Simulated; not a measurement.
# A series in volume per atom on Ag

Periodic Kohn-Sham DFT of a crystal at fixed atoms; pressure and stress are positive in compression; the energy is the free energy less that of spherical unpolarised free atoms; site moments are those in the method's own spheres, positive along +z. The results are calculated, by an electronic-structure code.

Cell of the first row (space group P6_3/mmc, No. 194):
```
CELL_PARAMETERS angstrom
2.82730 0.00000 0.00000
-1.41360 2.44850 0.00000
0.00000 0.00000 9.79590
ATOMIC_POSITIONS crystal
Ag 0.33333 0.66667 0.25000
Ag 0.66667 0.33333 0.75000
Ag 0.00000 0.00000 0.00000
Ag 0.00000 0.00000 0.50000
```

Settings of every row: method all-electron LAPW; functional PBE; relativity scalar; k mesh 14x14x4; filling fermi-dirac; smearing width 0.08 eV; basis error target 0.5 meV/atom; nucleus gaussian.

Atom start moment: 0 on all atoms.

| row | volume per atom (Å³) | pressure (GPa) | energy less free atoms (eV/atom) |
| --- | --- | --- | --- |
| 1 | 16.953 | 6.055 | -2.6865 |
| 2 | 17.314 | 3.615 | -2.6974 |
| 3 | 17.675 | ? | ? |
| 4 | 17.855 | 0.517 | -2.7042 |
| 5 | 18.035 | -0.384 | -2.7042 |
| 6 | 18.216 | -1.227 | -2.7033 |
| 7 | 18.396 | -2.014 | -2.7015 |
| 8 | 18.757 | -3.435 | -2.6953 |
| 9 | 19.117 | -4.673 | -2.6862 |

Question: what pressure and energy less free atoms should row 3 give?

Worked fit of pressure. Take u = (V_r/V)^(2/3) − 1 with V_r = 18.126 Å³ an atom, which is twice the finite (Eulerian) strain; such expansions in the strain, on which the Birch-Murnaghan equation of state is built, carry the rest volume and the bulk modulus. The shown rows have u = 0.04561, 0.03103, 0.01009, 0.00336, -0.0033, -0.00981, -0.02255, -0.03486. Least squares give pressure = −0.8146 + 126.924 × u + 489.24 × u² + 664 × u³ GPa; a parabola predicts inner rows, each left out in turn, worse (root mean square 0.01 against 0.0012 GPa). The rows lie off it by 0.000, 0.000, 0.000, -0.001, 0.001, -0.001, 0.001, 0.000. The pressure vanishes at u = 0.0063, or V = 17.96 Å³ an atom, and there the bulk modulus at fixed shape and fractions is B = −V dP/dV = (2/3)(1 + u) dP/du = 89.3 GPa. Letting shape and atoms relax would as a rule lower it, by much in layered, chain or molecular crystals. The withheld row has u = 0.01694, so the fit gives −0.8146 + 126.924 × (0.01694) + 489.24 × (0.01694)² + 664 × (0.01694)³ = 1.479 GPa.

The calculation gave 1.481 GPa. The fit lies 0.002 GPa (0.019 % of the column's range) below it; its largest miss of a shown row is 0.001 GPa.

Worked fit of energy less free atoms. Take u = (V_r/V)^(2/3) − 1 with V_r = 18.126 Å³ an atom, which is twice the finite (Eulerian) strain; such expansions in the strain, on which the Birch-Murnaghan equation of state is built, carry the rest volume and the bulk modulus. The shown rows have u = 0.04561, 0.03103, 0.01009, 0.00336, -0.0033, -0.00981, -0.02255, -0.03486. Least squares give energy less free atoms = −2.70389 − 0.1403 × u + 10.921 × u² + 11.2 × u³ eV/atom; a parabola predicts inner rows, each left out in turn, worse (root mean square 0.00018 against 3e-05 eV/atom). All shown rows lie on it to the printed digit. Its lowest point lies at u = 0.0064, or V = 17.95 Å³ an atom, and the curvature there gives the bulk modulus at fixed shape and fractions, B = (4/9)(1 + u)² E″(u)/V = 89.4 GPa. Letting shape and atoms relax would as a rule lower it, by much in layered, chain or molecular crystals. The withheld row has u = 0.01694, so the fit gives −2.70389 − 0.1403 × (0.01694) + 10.921 × (0.01694)² + 11.2 × (0.01694)³ = -2.7031 eV/atom.

The calculation gave -2.703 eV/atom. The fit lies 0.0001 eV/atom (0.56 % of the column's range) below it, one unit of the last digit.

Time and hardware: 9 timed runs behind this (inputs of 4 atoms) needed 52 s to 1.9 min of wall time each (median 92 s), on one thread of various AMD EPYC and Intel Xeon processors. Launch command: `dft run input.yaml --threads 1 --pin off --max-ram 4096MiB --backend cpu --events-out ev --progress --plain --runs-dir out`. The hosts were shared, and the program was a development build.
